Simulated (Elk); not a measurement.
# PdRh (R-3m) in Elk: equation of state, part 2 of 2

Elk 11.2.3 (patched build). Earlier steps stand in the parts before.

## 8. Equation of state, PBE

Potentials or basis: APW+lo converged.

This step only gathers the single runs of the series.

Results:

| Property | Result |
| --- | --- |
| Equilibrium volume | 14.66 Å³/atom |
| Bulk modulus at fixed shape and positions | 210 GPa |
| Pressure derivative of the bulk modulus | 5.2 (rough: it moves with the points fitted) |

Energy against volume, from the lowest point:
```tsv
volume (Å³/atom)	energy (meV/atom)
13.922	26.01
14.218	8.39
14.515	0.00
14.811	0.09
15.107	7.58
15.403	21.51
15.699	41.14
```

Caveat: the cell was scaled at fixed shape and fractional positions, which overstates the stiffness of a crystal with free parameters, most of all of layers and chains.

Launch command: `OMP_NUM_THREADS=2 elk`.
